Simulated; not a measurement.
# SrLiAlF₆: 87Sr NMR of the central transition

Cell: a computed structure from the Materials Project (it need not be an observed phase), atoms as given.

Space group P-31c (No. 163); a = 5.0404, c = 10.2466 Å, γ = 120.00°.

```
site  Wyckoff  site symmetry       x       y       z
  Li       2c            3.2  0.3333  0.6667  0.2500
  Sr       2b           -3..  0.0000  0.0000  0.0000
  Al       2d            3.2  0.6667  0.3333  0.2500
   F      12i              1  0.3861  0.0279  0.1490
```

One atom of each set is listed.

Method: Kohn–Sham DFT, PBE, plane waves and PAW, scalar-relativistic, 420 eV cutoff, Γ-centred 5×5×3 k-points, Fermi–Dirac smearing 0.02 eV.

87Sr has I = 9/2 and Q = 305.0 mb (Pyykkö 2018); at 7.05 T its Larmor frequency is ν₀ = 13.1 MHz. Only the quadrupole interaction is simulated: positions count from each site's isotropic chemical shift, and shift anisotropy, dipolar and J coupling are left out.

Question: What does the 87Sr spectrum (static powder) show for each site?

Answer: 

```json
{"site": "Sr", "first shell": "6 F at 2.42 Å", "C_Q (MHz)": "-31.2", "η": "0.00", "P_Q (MHz)": "31.2", "δ_QIS (ppm)": "-7930", "breadth (kHz)": "539"}
```

δ_QIS = −(ν_Q²/30ν₀²)[I(I+1) − 3/4](1 + η²/3) × 10⁶ ppm with ν_Q = 3|C_Q|/[2I(2I−1)]; it falls as 1/B₀² in ppm, and the breadth as 1/B₀ in kHz.

An axis of threefold or higher order runs through Sr, so V_zz lies along it and η is zero.

At this cell the principal stresses reach 5 GPa in size with PBE, which can matter for small gradients. The largest force is 0.3 eV/Å, so the atoms aren't at the calculated equilibrium and relaxing them would move these values. Without spin–orbit coupling (the program notes it for Sr) the gradients can shift by some per cent, and by up to a factor of two, as the program warns.

Run time: the run behind this (18 atoms in its input) took 17 s on one thread of Arm Neoverse V2. Launch command: `dft run input.yaml --threads 1 --pin off --max-ram 2560MiB --backend cpu --events-out ev --progress --plain --runs-dir out`. The host was shared, and the program was a development build.
